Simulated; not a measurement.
TlIO3: the effect of functional

TlIO3:

```
CELL_PARAMETERS angstrom
3.15079 1.81911 2.65543
-3.15079 1.81911 2.65543
0.00000 -3.63822 2.65543
ATOMIC_POSITIONS crystal
Tl 0.00875 0.00875 0.00875
I 0.50187 0.50187 0.50187
O 0.46190 0.46190 0.90329
O 0.46190 0.90329 0.46190
O 0.90329 0.46190 0.46190
```

The cell comes from a database or a generator and needn't be the stable form of this composition.

Alike in all runs:

| Quantity | Value |
| --- | --- |
| Program | unnamed code |
| Task | projected density of states |
| Potentials or basis | built-in PAW |
| k mesh | 6 × 6 × 6 |
| Occupations | fermi-dirac, width 0.05 eV |
| Spin | no spin polarisation |

| functional | cutoff | gap on the mesh (eV) | pressure (GPa) | largest force (eV/Å) |
| --- | --- | --- | --- | --- |
| LDA | 420 eV (not typed: the program's choice for these potentials) | ? | ? | ? |
| PBEsol | 420 eV (not typed: the program's choice for these potentials) | 2.72 | 0.7 | 0.65 |
| r2SCAN | 500 eV (not typed: the program's choice for these potentials) | 3.10 | 0.5 | 0.04 |

Q: What does the run with functional LDA give?

A: gap on the mesh 2.71 eV; pressure -2.4 GPa; largest force 0.44 eV/Å.

Caveats: spin-orbit coupling is left out, which as a rule narrows the gap of such compounds by several tenths of an eV; the PAW data sets come from PBE, with cores solved anew for the run's functional, which leaves a small shift of forces and pressure; the density of states is complete only up to the lowest level of the last band computed.

A k mesh can miss the band edges.

Run times: 3 timed runs behind this (inputs of 5 atoms) took 18 to 40 s of wall time each, on 2 threads of Arm Neoverse V1. Launch command: `dft run input.yaml --threads 2 --pin off --max-ram 5632MiB --backend cpu --events-out ev --progress --plain --runs-dir out`. The hosts were shared, so the times are rough. The program was a development build.
